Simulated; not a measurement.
Debugging a calculation of C

Someone meant to compute C with r2SCAN, plane waves and PAW and wrote this input.

```yaml
crystal:
  lattice:
    - [1.22804797, -2.12706182, 0.0]
    - [1.22804797, 2.12706182, 0.0]
    - [0.0, 0.0, 7.17326776]
  atoms:
    - { symbol: C, position: [0.08337946, 0.91662054, 0.7531376] }
    - { symbol: C, position: [0.58337946, 0.41662054, 0.2468624] }
    - { symbol: C, position: [0.91662054, 0.08337946, 0.2468624] }
    - { symbol: C, position: [0.41662054, 0.58337946, 0.7531376] }
basis:
  ecutwfc: 500
kpoints:
  mp_grid: { grid: [18, 18, 6] }
hamiltonian:
  xc: r2scan
  hubbard: { sites: [{ species: C, l: d, u_eff: 4.0 }] }
scf:
  occupations: { method: gaussian, width: 0.1 }
output:
  forces: true
  stress: true
  eigenvalues: true
```

Command:

```bash
dft run input.yaml --threads 1 --pin off --max-ram 2560MiB --backend cpu --events-out ev --progress --plain --runs-dir out
```

From the log:

```text
Error: inconsistent input (hamiltonian.hubbard.sites[].l, hamiltonian.hubbard.sites[].shell): the file of C doesn't list 3d, and it can't be added: PBE doesn't bind the shell 3d of the free atom, whose level lies at +0.72 eV. Type an atom or ion with it (hamiltonian.pseudopotentials.projection_atoms), take another file or name another shell
```

**Question.** Why did this happen?

**Answer.** The fault is a Hubbard U on a shell that the atom lacks. The term needs an orbital to project on. The cure is the entry removed.

The change to the input:

```diff
 hamiltonian:
-  hubbard: { sites: [{ species: C, l: d, u_eff: 4.0 }] }
```

Result of the mended run: a pressure of -0.12 GPa, a largest force of 0.023 eV/Å.

The mended run took 11 s on 1 thread of Intel(R) Xeon(R) 6975P-C (Granite Rapids), with other jobs on the host, peak memory 0.55 GiB.

This form isn't the element's structure at ambient conditions.